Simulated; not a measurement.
# NaHO: properties at the relaxed cell

The task, for NaHO: see how the gap depends on the functional.

Computed with an electronic-structure code (DFT PBE+D3(BJ), scalar-relativistic, plane waves, PAW, unless a step's input says otherwise).

### Step 1. Starting point

The structure is monoclinic, space group P2_1/m (No. 11). Conventional cell: a = 3.370 Å, b = 3.437 Å, c = 5.331 Å, α = 90.00°, β = 103.03°, γ = 90.00°. Na (site symmetry m) has 5 O at 2.32 to 2.49 Å and 3 H at 2.47 to 2.52 Å as nearest neighbours. H (site symmetry m) is surrounded by 1 O at 0.97 Å. Around O (site symmetry m) lie 1 H at 0.97 Å.

As a file:

```cif
data_structure
_symmetry_space_group_name_H-M 'P 1'
_symmetry_Int_Tables_number 1
_cell_length_a 3.3703
_cell_length_b 3.4370
_cell_length_c 5.3306
_cell_angle_alpha 90.000
_cell_angle_beta 103.034
_cell_angle_gamma 90.000
_cell_volume 60.16
loop_
_atom_site_label
_atom_site_type_symbol
_atom_site_fract_x
_atom_site_fract_y
_atom_site_fract_z
_atom_site_occupancy
Na1 Na 0.68771 0.75000 0.80692 1
Na2 Na 0.31229 0.25000 0.19308 1
H1 H 0.99689 0.75000 0.41912 1
H2 H 0.00311 0.25000 0.58088 1
O1 O 0.80632 0.75000 0.25279 1
O2 O 0.19368 0.25000 0.74721 1
```

It is the result of an earlier relaxation at this level (volume 10.03 Å³/atom; gap on the mesh: 3.39 eV).

### Step 2. The same geometry with r2SCAN

The input, input.yaml:

```yaml
crystal:
  lattice:
    - [3.3701933458, 0.0, 0.0304809792]
    - [0.0, 3.4370367102, 0.0]
    - [-1.2491530527, 0.0, 5.1821855188]
  atoms:
    - { symbol: Na, position: [0.687710706, 0.75, 0.806920584] }
    - { symbol: Na, position: [0.312289294, 0.25, 0.193079416] }
    - { symbol: H, position: [0.9968944771, 0.75, 0.419117158] }
    - { symbol: H, position: [0.0031055229, 0.25, 0.580882842] }
    - { symbol: O, position: [0.8063203617, 0.75, 0.2527898042] }
    - { symbol: O, position: [0.1936796383, 0.25, 0.7472101958] }
basis:
  ecutwfc: 500
kpoints:
  mp_grid: { grid: [8, 8, 4] }
  band_path:
    path:
      - [0.0, 0.0, 0.0]
      - [0.0, 0.5, 0.0]
      - [0.0, 0.5, 0.5]
      - [0.0, 0.0, 0.5]
      - [0.0, 0.0, 0.0]
      - [-0.5, 0.0, 0.5]
      - [-0.5, 0.5, 0.5]
      - [0.0, 0.5, 0.0]
      - [-0.5, 0.5, 0.0]
      - [-0.5, 0.0, 0.0]
      - [0.0, 0.0, 0.0]
    npoints: 14
hamiltonian:
  xc: r2scan
scf:
  occupations: { method: gaussian, width: 0.02 }
  n_extra_bands: 15
output:
  forces: true
  stress: true
  eigenvalues: true
  populations: true
  dos: { projected: true, de: 0.02, nscf_kmesh: { grid: [12, 12, 6] } }
  bader: true
  write_density: true
  write_potential: true
  elf: true
  volumetric_format: npy
```

On the command line:

```bash
$ dft run input.yaml --threads 1 --pin off --max-ram 2560MiB --backend cpu --events-out ev --progress --plain --runs-dir out
```

Log:

```text
Warning: RAYON_NUM_THREADS=1 ignored (pool sized by the plan → 1); use --threads N
scf.n_extra_bands = 15 over 16 filled bands (N_el = 32.0): the run solves 31 bands
Engine: dft, x86_64-unknown-linux-gnu
Pseudopotentials: kind: paw
Pseudopotential: Na, paw, valence charge 9, recommended cutoff 500 eV (meta_gga), Na.paw
Pseudopotential: H, paw, valence charge 1, recommended cutoff 500 eV (meta_gga), H.paw
Pseudopotential: O, paw, valence charge 6, recommended cutoff 500 eV (meta_gga), O.paw
Functional definition: r2SCAN
  parameter k0 = 0.174
  parameter k1 = 0.065
  parameter a1 = 4.9479
  exchange = r2scan_x(k0 = k0, k1 = k1, a1 = a1)
  correlation = r2scan_c
Crystal: 6 atoms, lattice volume = 60.159 Å³
Basis set: ecut = 500 eV, 1527 PW (Γ), exchange–correlation on 100×108×160 points (64 copies of the dense FFT grid, shifted against one another)
Bands: 31, of which v1, the nominal top of the filled ones, is band 16 counted from 1 (15 counted from 0)
Symmetry: 4 space group operations
Space group: P21/m (ITA 11), of the structure as read, at distance tolerance 3.9e-5 Å
k-points: 90 of 256
Non-local potential: Na, projectors of the file, l = 0: 3, l = 1: 2, l = 2: 1
Non-local potential: H, projectors of the file, l = 0: 2, l = 1: 1
Non-local potential: O, projectors of the file, l = 0: 2, l = 1: 2, l = 2: 1
PAW form: soft (Blöchl's): semilocal exchange-correlation on the pseudo side does not see the compensation charge
PAW frozen core: Na, regenerated for the run's functional (the file was generated under x = pbe(κ = 0.804, μ = 0.2195149727645171), c = pbe(β = 0.06672455060314922))
PAW frozen core: O, regenerated for the run's functional (the file was generated under x = pbe(κ = 0.804, μ = 0.2195149727645171), c = pbe(β = 0.06672455060314922))
PAW one-centre angular grid: Na, 302 points (default); XC on 339 of its mesh's 2595 points in the sphere
PAW one-centre angular grid: H, 302 points (default); XC on 160 Gauss nodes
PAW one-centre angular grid: O, 302 points (default); XC on 160 Gauss nodes
Initial density: superposition of atomic densities (neutral atoms: chi_scale 0, normalization atom), corrected by the library's trained network
Initial wavefunctions: pseudopotential atomic-orbital guess
Functional: x = r2scan, c = r2scan; τ floored in thin density (d = 2e-4 eV/Å³)
SCF iter   1: F=—  HF=-4149.702003 eV  |F-HF|=—  |Δ(HF+E_count)|=         —  Δρ=8.87e-3  dr2=3.02e-2  dr2_τ=1.98e-1  ethr=1.77e-3  ⟨swp⟩=6.0  Hψ=13240  notcnv=0  defer=88
preconditioner: auto → none  [insulator: Δε(μ)=4.132 eV  Ē_g=28.787 eV  σ=0.020 eV  W_gap=1.00  n_scr=14 (ndim 8)  ℏωp=25.3 eV  f_vac=0.066  D(μ)=0.00/eV (n_scr^D=0)  ε∞_Penn≈1.8]
SCF iter   2: F=—  HF=-4149.673719 eV  |F-HF|=—  |Δ(HF+E_count)|=   2.83e-2  Δρ=4.06e-3  dr2=3.61e-3  dr2_τ=1.28e-3  ethr=9.45e-5  ⟨swp⟩=3.0  Hψ=5755  notcnv=0  defer=849
SCF iter   3: F=—  HF=-4149.671631 eV  |F-HF|=—  |Δ(HF+E_count)|=   2.09e-3  Δρ=1.36e-3  dr2=9.40e-4  dr2_τ=1.52e-4  ethr=1.13e-5  ⟨swp⟩=2.0  Hψ=3162  notcnv=0  defer=849
SCF iter   4: F=—  HF=-4149.671958 eV  |F-HF|=—  |Δ(HF+E_count)|=   3.28e-4  Δρ=5.54e-4  dr2=5.65e-5  dr2_τ=1.26e-5  ethr=2.94e-6  ⟨swp⟩=2.0  Hψ=2880  notcnv=0  defer=849
SCF iter   5: F=—  HF=-4149.671997 eV  |F-HF|=—  |Δ(HF+E_count)|=   3.86e-5  Δρ=6.73e-5  dr2=7.52e-7  dr2_τ=2.78e-7  ethr=1.77e-7  ⟨swp⟩=2.3  Hψ=2807  notcnv=0  defer=849
SCF iter   6: F=-4149.671999 eV  HF=-4149.671999 eV  |F-HF|=1.27e-7  |Δ(HF+E_count)|=   1.66e-6  Δρ=1.93e-5  dr2=5.53e-8  dr2_τ=2.73e-8  ethr=3.13e-10  ⟨swp⟩=14.0  Hψ=21746  notcnv=0
SCF 1 converged in 6 iterations: F = -4149.671999 eV  dr2 = 5.53e-8
  Residual-converged pass: ⟨swp⟩=1.0  Hψ=3150  notcnv=0  max |occ|·‖R‖ = 7.0e-9 eV (tolerance 1.0e-8 eV)  dr2=5.53e-8  dr2_τ=2.73e-8  dr2_onsite=1.21e-8  max |Δocc| = 0.0e0
NSCF: frozen V_eff on 141 k-points
NSCF: frozen V_eff on 266 k-points
SCF converged after 6 iterations
Free energy (F): -4149.671999 eV
Harris-Foulkes:  -4149.671999 eV  (|F-HF|=1.27e-7)
Internal energy: -4149.671999 eV  (E = F + TS)
E sigma→0 (E₀):  -4149.671999 eV
Fermi energy:    3.880503 eV
--- Per-component energies (eV) ---
  E_band       = -501.852860
  E_kinetic    = 625.056632
  E_local      = -3207.811231  (includes V_loc(G=0)·N_el)
  E_nonlocal   = 330.664715
  E_hartree    = 1128.286894
  E_xc         = -240.114748
  E_vxc        = -351.201747  (∫ρ·V_xc dr)
  E_paw        = -856.742846  (= ΣΔE_a)
  E_vpaw       = -181.169917  (= ΣTr[D̂ρ^β])
  E_aug_tail   = 0.001142  (compensation charges beyond the density's cutoff)
  E_vtau       = 26.037469  (kinetic-family band-sum trace: ∫τ·v_τ [+ j·A + Jᵃ·Aᵃ] dr)
  E_ewald      = -1928.896140
  E_core_change = -0.116416  (= ΣΔE_core)
  E_smearing   = -0.000000  (= −TS)
  E_closure    = -0.000000  (closes the sum)
  Σ components = -4149.671999   (vs F -4149.671999, Δ=0.00e0)
--- Forces (eV/Å), atoms counted from 1 ---
  atom   1  Na     0.00448102    -0.00000000     0.02377454
  atom   2  Na    -0.00448102     0.00000000    -0.02377454
  atom   3  H     -0.17838199     0.00000000    -0.39010663
  atom   4  H      0.17838199    -0.00000000     0.39010663
  atom   5  O      0.18161336    -0.00000000     0.31646177
  atom   6  O     -0.18161336     0.00000000    -0.31646177
  max |Σ_I F_I| component: 2.78e-17 eV/Å
--- Stress (GPa, compression-positive) ---
       -0.607483       0.000000      -0.627348
        0.000000      -0.116258       0.000000
       -0.627302       0.000000      -1.778728
  P = ⅓ Tr σ = -0.8342 GPa (-8.342 kbar)
--- Band table (eV; the first three rows and the last of 90) ---
  k-point 0: bands = ["-49.3436", "-49.3302", "-19.8660", "-19.7944", "-19.7495", "-19.7427", "-19.7002", "-19.7000", "-16.5570", "-15.8970", "-3.5174", "-1.8257", "1.2197", "1.4469", "1.5871", "1.8552", "5.9058", "11.6783", "12.0836", "12.8735", "14.8835", "16.9633", "17.0854", "18.3897", "19.2058", "19.7804", "19.7951", "22.4867", "24.0812", "24.2908", "24.6807"]
  k-point 1: bands = ["-49.3432", "-49.3306", "-19.8617", "-19.8110", "-19.7476", "-19.7430", "-19.7019", "-19.6999", "-16.4954", "-15.9411", "-3.3527", "-2.0989", "1.2828", "1.3820", "1.5803", "1.7780", "6.5260", "10.4767", "12.1922", "13.9852", "14.7358", "16.2364", "17.2159", "18.5968", "19.0318", "19.6172", "20.5736", "21.8205", "23.6165", "24.8268", "25.2360"]
  k-point 2: bands = ["-49.3428", "-49.3310", "-19.8499", "-19.8351", "-19.7456", "-19.7432", "-19.7039", "-19.6996", "-16.4216", "-15.9976", "-3.0684", "-2.4885", "1.3196", "1.3753", "1.5842", "1.6716", "7.4542", "9.2744", "12.6533", "13.6681", "15.5168", "15.9780", "17.5430", "18.2935", "18.6031", "18.7859", "20.9923", "23.1836", "23.5102", "25.0419", "25.5514"]
  k-point 89: bands = ["-49.3323", "-49.3323", "-19.8300", "-19.8300", "-19.7940", "-19.7940", "-19.7377", "-19.7377", "-16.0256", "-16.0256", "-2.7381", "-2.7381", "0.4853", "0.4853", "0.8990", "0.8990", "11.2181", "11.2181", "12.6606", "12.6606", "12.9666", "12.9666", "16.4824", "16.4824", "20.5999", "20.5999", "20.8113", "20.8113", "25.4555", "25.4555", "26.6519"]
--- Löwdin populations: 6 sites ---
  site symbol       q [e]
     0     Na      8.2312
     1     Na      8.2312
     2      H      0.6780
     3      H      0.6780
     4      O      7.0024
     5      O      7.0024
  spilling = 0.005525 (of n_electrons = 32.000000)
--- Bader charges: 6 sites ---
  site symbol  charge [e]  shift [e]
     0     Na      0.8722     0.0006
     1     Na      0.8722     0.0006
     2      H      0.5022     0.0005
     3      H      0.5023     0.0005
     4      O     -1.3745     0.0011
     5      O     -1.3745     0.0011
  estimated error of the sums over rays = 2.8e-4 e
```

Wall time 86 s (1 thread of Intel Xeon Platinum 8488C (Sapphire Rapids), shared host); peak memory 0.75 GiB.

Per atom:

| atom | Löwdin electrons | Bader charge (e) | Bader volume (Å³) |
| --- | --- | --- | --- |
| Na1 | 8.23 | +0.87 | 8.5 |
| Na2 | 8.23 | +0.87 | 8.5 |
| H3 | 0.68 | +0.50 | 2.7 |
| H4 | 0.68 | +0.50 | 2.7 |
| O5 | 7.00 | -1.37 | 18.9 |
| O6 | 7.00 | -1.37 | 18.9 |

The Löwdin counts miss 0.18 of the 32 electrons, which the atomic orbitals do not span, so they are no charges.

bands.tsv at the labelled points (eV, zero at the valence-band top; the bands nearest the gap):

| point | band 13 | band 14 | band 15 | band 16 | band 17 | band 18 |
| --- | --- | --- | --- | --- | --- | --- |
| Γ | -0.64 | -0.41 | -0.27 | 0.00 | 4.05 | 9.82 |
| Z | -1.61 | -1.61 | -0.31 | -0.31 | 7.75 | 7.75 |
| D | -1.35 | -1.35 | -0.26 | -0.26 | 7.46 | 7.46 |
| B | -0.54 | -0.48 | -0.27 | -0.18 | 5.60 | 7.42 |
| Γ | -0.64 | -0.41 | -0.27 | 0.00 | 4.05 | 9.82 |
| A | -2.03 | -0.87 | -0.53 | -0.09 | 7.20 | 7.81 |
| E | -1.37 | -1.37 | -0.96 | -0.96 | 9.36 | 9.36 |
| Z | -1.61 | -1.61 | -0.31 | -0.31 | 7.75 | 7.75 |
| C2 | -1.14 | -1.14 | -1.02 | -1.02 | 9.00 | 9.00 |
| Y2 | -1.41 | -1.41 | -0.48 | -0.14 | 7.63 | 8.07 |
| Γ | -0.64 | -0.41 | -0.27 | 0.00 | 4.05 | 9.82 |

Highest filled and lowest empty level along the path:

```
distance (1/Å)  highest filled (eV)  lowest empty (eV)
          0.00                 0.00               4.05
          0.26                -0.27               4.57
          0.52                -0.27               5.71
          0.78                -0.30               7.06
          1.00                -0.31               7.74
          1.17                -0.30               7.64
          1.35                -0.27               7.51
          1.52                -0.26               7.46
          1.78                -0.22               6.84
          2.04                -0.21               6.17
          2.30                -0.19               5.67
          2.52                -0.17               5.47
          2.69                -0.10               4.83
          2.87                -0.03               4.27
          3.04                 0.00               4.05
          3.33                -0.02               4.65
          3.62                -0.06               5.87
          3.90                -0.09               6.96
          4.18                -0.15               7.30
          4.44                -0.47               7.98
          4.70                -0.75               8.87
          4.96                -0.96               9.36
          5.25                -0.85               8.91
          5.54                -0.59               8.24
          5.83                -0.35               7.81
          6.11                -0.36               7.81
          6.38                -0.65               8.22
          6.66                -0.95               8.74
          6.93                -1.02               9.00
          7.19                -0.86               8.61
          7.45                -0.51               8.27
          7.71                -0.19               7.71
          7.98                -0.13               7.19
          8.25                -0.07               5.80
          8.53                -0.02               4.58
          8.80                 0.00               4.05
```

Counts of states by energy window (eV from the valence-band top), total and by projection:

```csv
from,to,total,Na 3s,H 1s,O 2s,O 2p
-5,-4,2.83,0.08,0.43,0.28,2.01
-4,-3,0.34,0.01,0.05,0.03,0.26
-3,-2,0.00,0.00,0.00,0.00,0.00
-2,-1,2.77,0.18,0.01,0.01,2.52
-1,0,5.23,0.05,0.01,0.01,5.07
0,1,0.00,0.00,0.00,0.00,0.00
1,2,0.00,0.00,0.00,0.00,0.00
2,3,0.00,0.00,0.00,0.00,0.00
3,4,0.00,0.00,0.00,0.00,0.00
4,5,0.10,0.05,0.01,0.02,0.01
5,6,0.34,0.17,0.05,0.05,0.05
6,7,0.55,0.22,0.12,0.06,0.10
7,8,0.78,0.23,0.24,0.07,0.13
8,9,1.46,0.44,0.35,0.09,0.17
9,10,1.06,0.32,0.25,0.04,0.11
```

A further 21 or so states lie below the table's range.

Density in a lattice plane of the grid's cell (edges 3.37 and 5.33 Å, at 0.250 of the third edge), which holds Na and H and O.

Ten even steps from ' ' (0.02 e/Å³) to '@' (18.25 e/Å³):
```
                                
                                
      ....                      
  ..::--::..                    
  ..------::..                  
  ..::--::..                    
  ........                      
....                            
                                
                                
                                
                                
                                
          ....                  
      ..==**++--                
      --##@@%%==..              
    ..--##%%++::                
      ..::::..                  
                                
                                
```
Columns run along the first of these edges and rows up along the second, over one cell in 16 and 20 even steps from the bottom left corner. Atoms in the plane (fractional): Na at (0.31, 0.19), H at (0.00, 0.58), O at (0.19, 0.75).

ELF in the same plane.

Ten even steps from ' ' (0.00) to '@' (0.96):
```
::----------::::..            ..
**##########**++==::        ::==
%%%%%%%%%%%%%%##**--..    ..==**
%%%%%%****%%%%%%##==..    ::++##
%%##++--++%%%%%%##==..    ::++##
####++==**%%%%%%**--      --++##
@@%%%%####%%##**==..    ..==**%%
@@@@%%##******==::      ::++%%@@
@@@@%%**====--::..      ::**@@@@
%%##++--::....          ..--**%%
--::..                    ....::
                                
        ::------..              
    ..==********==..            
    ==**++==++**++::            
  ::++++--::--++++::            
  --**++==--++**==..            
  ::++******++==::              
    ..::----::..                
                                
```
Columns run along the first of these edges and rows up along the second, over one cell in 16 and 20 even steps from the bottom left corner. Atoms in the plane (fractional): Na at (0.31, 0.19), H at (0.00, 0.58), O at (0.19, 0.75).

Both are smooth fields of the valence electrons: close to the nuclei they are not physical.

Outside the cores ELF peaks at 0.97 at H; 0.87 beside O, off the lines to its neighbours, 0.7 Å from O.

### Step 3. Band edges anywhere in the zone (r2SCAN)

The input, input.yaml:

```yaml
crystal:
  lattice:
    - [3.3701933458, 0.0, 0.0304809792]
    - [0.0, 3.4370367102, 0.0]
    - [-1.2491530527, 0.0, 5.1821855188]
  atoms:
    - { symbol: Na, position: [0.687710706, 0.75, 0.806920584] }
    - { symbol: Na, position: [0.312289294, 0.25, 0.193079416] }
    - { symbol: H, position: [0.9968944771, 0.75, 0.419117158] }
    - { symbol: H, position: [0.0031055229, 0.25, 0.580882842] }
    - { symbol: O, position: [0.8063203617, 0.75, 0.2527898042] }
    - { symbol: O, position: [0.1936796383, 0.25, 0.7472101958] }
basis:
  ecutwfc: 500
kpoints:
  mp_grid: { grid: [8, 8, 4] }
  band_path: { path: [VBM, CBM], npoints: 2 }
hamiltonian:
  xc: r2scan
scf:
  occupations: { method: gaussian, width: 0.02 }
output:
  forces: false
  stress: false
  eigenvalues: true
checkpoint:
  read: start.run
  write: ck
  compress: false
  write_wavefunctions: false
  write_every: 100000
```

On the command line:

```bash
$ dft run input.yaml --threads 1 --pin off --max-ram 2560MiB --backend cpu --events-out ev --progress --plain --runs-dir out
```

Log (excerpt; [...] marks lines left out):

```text
Warning: RAYON_NUM_THREADS=1 ignored (pool sized by the plan → 1); use --threads N
[...]
[... 5 set-up lines as earlier in the session ...]
[...]
Crystal: 6 atoms, lattice volume = 60.159 Å³
[...]
NSCF: frozen V_eff on 80 k-points
NSCF: frozen V_eff on 80 k-points
NSCF: frozen V_eff on 80 k-points
NSCF: frozen V_eff on 80 k-points
NSCF: frozen V_eff on 9 k-points
NSCF: frozen V_eff on 8 k-points
NSCF: frozen V_eff on 7 k-points
NSCF: frozen V_eff on 7 k-points
NSCF: frozen V_eff on 7 k-points
NSCF: frozen V_eff on 3 k-points
SCF converged after 2 iterations
Free energy (F): -4149.671999 eV
[...]
E sigma→0 (E₀):  -4149.671999 eV
Fermi energy:    3.880508 eV
[...]
--- Band table (eV; the first three rows and the last of 90) ---
[... band rows left out ...]
[...]
```

Run time: 17 s. Hardware: 1 thread of Intel Xeon Platinum 8488C (Sapphire Rapids), shared host; peak memory 0.55 GiB.

start.run is the saved state of the run that this one goes on from.

(Part 1 of 3 ends here.)
